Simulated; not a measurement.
4 guesses for TiGe₂ and where they end

Computed with DFT PBE, scalar-relativistic, plane waves, PAW. Settings: cutoff 420 eV, Γ-centred meshes spaced at most about 0.3 Å⁻¹, and about 0.25 Å⁻¹ or finer for metals (2π included), Gaussian smearing. No spin polarisation in the final relaxations.

Each guess was relaxed in cell and atoms at zero pressure, within the symmetry of its start. All energies are static (0 K, no zero-point motion). Coordination counts Ge atoms around Ti (those within 1.25 times the shortest such distance or 1.15 times the sum of covalent radii, 1.27 where that leaves under three).

```tsv
guess	made from	start group	V start (Å³/atom)	end group	V end (Å³/atom)	coordination at the end	gap on mesh (eV)	E over the lowest end (meV/atom)
1	random cell	P6/mmm	18.4	P6/mmm	16.8	Ti 12	0	336
2	a cell as deposited in COD	Fddd	16.0	Fddd	16.2	Ti 10	0	0
3	random cell	P4/mmm	18.1	?	?	?	?	?
4	random cell	P4mm	17.9	P4/mmm	18.4	Ti 8	0	293
```

Guess 3 as it starts:

```xyz
3
Lattice="3.4420 0.0000 0.0000 0.0000 3.4420 0.0000 0.0000 0.0000 4.5719" Properties=species:S:1:pos:R:3 pbc="T T T"
Ti    1.7210    1.7210    2.2860
Ge    0.0000    0.0000    3.5286
Ge    0.0000    0.0000    1.0434
```

Problem. Fill in the missing row: what does this guess relax into, and where does it rank?

Solution. It ends in space group P4/mmm (No. 123), with a = 2.899 Å, c = 6.169 Å, 17.3 Å³/atom and no gap. It lies 109 meV/atom over the lowest end, above guess 2 and below guess 4. Counting Ge atoms around Ti, this end has Ti 8 and the lowest (guess 2) has Ti 10. This end holds Ge–Ge pairs (shortest 2.50 Å); in the lowest (guess 2) the shortest Ge–Ge distance is 2.66 Å, near bonding range too.

```yaml
crystal:
  lattice:
    - [2.89920, 0.00000, 0.00000]
    - [0.00000, 2.89920, 0.00000]
    - [0.00000, 0.00000, 6.16939]
  atoms:
    - { symbol: Ti, position: [0.50000, 0.50000, 0.50000] }
    - { symbol: Ge, position: [0.00000, 0.00000, 0.79699] }
    - { symbol: Ge, position: [0.00000, 0.00000, 0.20301] }
```

The zero of energy is the elements' standard structures at the same level; no fitted shifts are applied.

Problem. Is the lowest end bound against the elements?

Solution. Yes: its formation energy is −0.42 eV/atom. A negative formation energy is needed for stability but isn't enough: competing phases decide.

Cells relaxed within their symmetry can be saddle points. Some candidate types were left out of the draw beforehand, so a known form may be missing.

The lowest end, Fddd with ten Ge around Ti, fits the orthorhombic TiSi₂-type (C54) structure known for TiGe₂. Neither packing nor coordination alone sets the order: the twelve-coordinate hexagonal end is denser than both tetragonal ends yet lies highest, and the two tetragonal ends share a space group and eight Ge neighbours but differ widely in energy. What counts is probably how well a structure combines Ti 3d–Ge 4p bonding with a favourable Ge network.

In guess 3, Ge layers meet head-on through 2.50 Å contacts, close to an ordinary Ge–Ge single bond, while Ti sits between square Ge layers. These pairs evidently don't make up for the more favourable overall bonding of the Fddd form, where Ge–Ge contacts are longer but Ti has more Ge neighbours. The absence of a gap fits a metallic germanide with covalent d–p mixing rather than a salt-like compound. In C54 phases such mixing typically opens a pseudogap near the Fermi level, but testing that explanation here would require the densities of states.

Timing: 4 of the runs behind this (PBE cell relaxation; inputs of 3 to 6 atoms) took 68 s to 5.8 min of wall time each, on one thread of Arm Neoverse V2. Launch command: `dft run input.yaml --threads 1 --pin off --max-ram 2560MiB --backend cpu --events-out ev --progress --plain --runs-dir out`. The hosts were shared, and the program was a development build.
